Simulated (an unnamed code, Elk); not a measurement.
## ZnSe: functional and spin–orbit coupling in an all-electron code

```yaml
crystal:
  lattice:
    - [0.00000, 2.83380, 2.83380]
    - [2.83380, 0.00000, 2.83380]
    - [2.83380, 2.83380, 0.00000]
  atoms:
    - { symbol: Zn, position: [0.00000, 0.00000, 0.00000] }
    - { symbol: Se, position: [0.75000, 0.75000, 0.75000] }
```

Atom numbers follow the list: Zn1, Se2.

The cell is COD entry 9008857, as deposited and not checked against the literature; nothing was relaxed.

These are results of DFT, PBE, all-electron APW+lo, Dirac cores, scalar-relativistic bands in Elk 11.2.3 with local patches, not measurements.

The runs use a Γ-centred 7×7×7 k mesh, Fermi–Dirac smearing of 0.0272 eV, R·Kmax = 8 on the mean sphere radius, lmax = 10, no spin polarisation; the unnamed code's LAPW agrees with Elk's plain run of this crystal within 0.15 eV in the gap (where the two part, Elk's levels and gaps are left out).

Sphere radii are held at Zn 2.13, Se 2.13 bohr in all runs.

```json
{"run": "base (PBE)", "gap on the k mesh (eV)": "?", "sphere charge Zn1 (e)": "28.384", "sphere charge Se2 (e)": "31.726"}
{"run": "spin-orbit coupling on", "gap on the k mesh (eV)": "1.15", "sphere charge Zn1 (e)": "28.384", "sphere charge Se2 (e)": "31.726"}
{"run": "TB-mBJ exchange potential", "gap on the k mesh (eV)": "?", "sphere charge Zn1 (e)": "28.305", "sphere charge Se2 (e)": "31.820"}
{"run": "functional PBEsol", "gap on the k mesh (eV)": "1.16", "sphere charge Zn1 (e)": "28.384", "sphere charge Se2 (e)": "31.714"}
{"run": "functional LDA", "gap on the k mesh (eV)": "?", "sphere charge Zn1 (e)": "28.398", "sphere charge Se2 (e)": "31.722"}
{"run": "TB-mBJ exchange potential and spin-orbit coupling", "gap on the k mesh (eV)": "2.75", "sphere charge Zn1 (e)": "28.305", "sphere charge Se2 (e)": "31.820"}
```

Q: What belongs in the row "base (PBE)", column "gap on the k mesh (eV)"?

A: 1.28.

Q: Give the missing entry: row "TB-mBJ exchange potential", column "gap on the k mesh (eV)".

A: 2.86.

Q: Fill in "gap on the k mesh (eV)" for the row "functional LDA".

A: 1.03.

TB-mBJ is a potential without an energy functional, made for band gaps.

Wall-clock times with 2 atoms in the input: unnamed code, 39 s, on one thread of Arm Neoverse N1 or Arm Neoverse V1 (where recorded). The times give a sense of scale. Some hosts were shared, and the unnamed code was a development build.
